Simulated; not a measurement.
Input of a run:

input.yaml

```yaml
crystal:
  lattice:
    - [3.54045614, 0.0, 0.0]
    - [0.0, 4.75547185, 0.0]
    - [0.0, 0.0, 8.39404235]
  atoms:
    - { symbol: Br, position: [0.5, 0.5, 0.33404214] }
    - { symbol: Br, position: [0.0, 0.0, 0.66595786] }
    - { symbol: Cr, position: [0.0, 0.5, 0.1212566], spin: 3.0 }
    - { symbol: Cr, position: [0.5, 0.0, 0.8787434], spin: 3.0 }
    - { symbol: S, position: [0.0, 0.0, 0.07049857] }
    - { symbol: S, position: [0.5, 0.5, 0.92950143] }
hamiltonian:
  xc: lda
  pseudopotentials: { kind: paw }
magnetization:
  spin_polarized: true
kpoints:
  mp_grid: { grid: [8, 6, 3] }
  band_path:
    path:
      - [[0.0, 0.0, 0.0], [0.5, 0.0, 0.0], [0.5, 0.5, 0.0], [0.0, 0.5, 0.0], [0.0, 0.0, 0.0], [0.0, 0.0, 0.5], [0.5, 0.0, 0.5], [0.5, 0.5, 0.5], [0.0, 0.5, 0.5], [0.0, 0.0, 0.5]]
      - [[0.0, 0.5, 0.0], [0.0, 0.5, 0.5]]
      - [[0.5, 0.0, 0.5], [0.5, 0.0, 0.0]]
      - [[0.5, 0.5, 0.0], [0.5, 0.5, 0.5]]
    npoints: 14
scf:
  occupations: { method: fermi_dirac, width: 0.05 }
  n_extra_bands: 15
output:
  forces: true
  stress: true
  eigenvalues: true
  fatbands: true
```

Potentials or basis: built-in PAW.

The run is started by

```sh
$ dft run input.yaml --threads 2 --pin off --max-ram 5632MiB --backend cpu --events-out ev --progress --plain --runs-dir out
```

**Question.** What does it give for the band gap along the path?

**Answer.** 0.11 eV, direct.

**Question.** Estimate the band gap on the k mesh.

**Answer.** 0.16 eV, direct.

**Question.** Estimate the largest force.

**Answer.** 0.501 eV/Å.

Forces on the atoms (eV/Å):
```
Br   0.000  0.000 -0.441
Br   0.000  0.000  0.441
Cr   0.000  0.000 -0.172
Cr   0.000  0.000  0.172
S    0.000  0.000 -0.501
S    0.000  0.000  0.501
```

Caveat: only a ferromagnetic start was run, and an antiferromagnetic order may lie lower in energy; the PAW data sets come from PBE, with cores solved anew for the run's functional, which leaves a small shift of forces and pressure.

**What was measured.**

From “Large Exciton Binding Energy in the Bulk van der Waals Magnet CrSBr”, 2024, arxiv:2403.13897, for a bulk crystal of CrSBr: band gap 1.5 ± 0.2 eV.

Against the measured gap of CrSBr, 1.5 eV (quoted in “Large Exciton Binding Energy in the Bulk van der Waals Magnet CrSBr”, 2024, arxiv:2403.13897), the calculated 0.11 eV is off by -1.39 eV. So large a miss can be the level of theory's own, or it may mean another phase, state or a wrong row. Spin-orbit coupling on Br is left out. The value is that of LDA, without temperature or zero-point motion. Semilocal functionals fall short of measured gaps as a rule. The run's magnetic order (collinear spin, ferromagnetic start) needn't be the measured crystal's. The cell is a database's relaxed one, not the measured one, which moves gaps too.

The LDA band structure behind this (6 atoms in its input) took 37 s (wall time) on 2 threads of Intel Xeon Platinum 8488C (Sapphire Rapids), with a peak memory of 1.1 GiB. The host was shared, and the program was a development build.
